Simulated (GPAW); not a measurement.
Runs of GPAW 26.7.0 on MoS2. The cell holds a slab with vacuum, 3 atoms: a = 3.184 Å, b = 3.184 Å, c = 17.335 Å, α = 90.00°, β = 90.00°, γ = 120.00°. 

```tsv
task	level	potentials or basis	cell	k mesh	cutoff (eV)	maxiter	convergence	optimizer	fmax	max steps	gap on the mesh (eV)	relaxed volume (Å³/atom)	largest force (eV/Å)
single point	r2SCAN	GPAW PAW data sets (gpaw-data 1.2.1), pw	as given	8 × 8 × 2	500	120	default	-	-	-	(a)	-	0.02
relaxation of cell and atoms	PBEsol	PAW data sets generated in the run's folder for this functional, pw	relaxed	7 × 7 × 2	600	150	density=1e-05 forces=0.0001	BFGS	0.02 eV/Å	60	(b)	49.36	0.01
relaxation of cell and atoms	PBEsol+D4	PAW data sets generated in the run's folder for this functional, pw	relaxed	7 × 7 × 2	600	150	density=1e-05 forces=0.0001	BFGS	0.02 eV/Å	60	2.14	48.90	0.01
relaxation of cell and atoms	PBEsol+D3(BJ)+ATM	PAW data sets generated in the run's folder for this functional, pw	relaxed	7 × 7 × 2	600	150	density=1e-05 forces=0.0001	BFGS	0.02 eV/Å	60	2.16	(c)	0.01
relaxation of cell and atoms	PBEsol+D3	PAW data sets generated in the run's folder for this functional, pw	relaxed	7 × 7 × 2	600	150	density=1e-05 forces=0.0001	BFGS	0.02 eV/Å	60	2.13	48.99	0.01
relaxation of cell and atoms	PBEsol+D3(BJ)	PAW data sets generated in the run's folder for this functional, pw	relaxed	7 × 7 × 2	600	150	density=1e-05 forces=0.0001	BFGS	0.02 eV/Å	60	2.16	48.67	0.01
```

Alike in all rows: no spin polarisation; smearing fermi-dirac 0.05 eV.

Task: Estimate the missing entries.

Result: (a) 1.84; (b) 2.10; (c) 48.70.

Caveats: the real-space grid changes only in steps as the cell moves (some runs); the cutoff is short for stress and forces, so pressures can be off by a GPa or more (some runs); the PAW data sets were made with another functional, which shifts forces and pressure a little (some runs).

A k mesh can miss the band edges, and the runs leave out spin-orbit coupling on Mo.

Run times: 6 timed runs behind this (inputs of 3 atoms) took 1.8 to 5.6 min of wall time each (median 3.1 min), on one thread of Arm Neoverse V2. Of these: r2SCAN single point, 1.8 min; PBEsol cell relaxation, 3 min; PBEsol+D3 cell relaxation, 3.1 min; PBEsol+D3(BJ) cell relaxation, 3.1 min; PBEsol+D4 cell relaxation, 5.6 min. This isn't a like-for-like benchmark. The hosts were shared, so the times are rough.
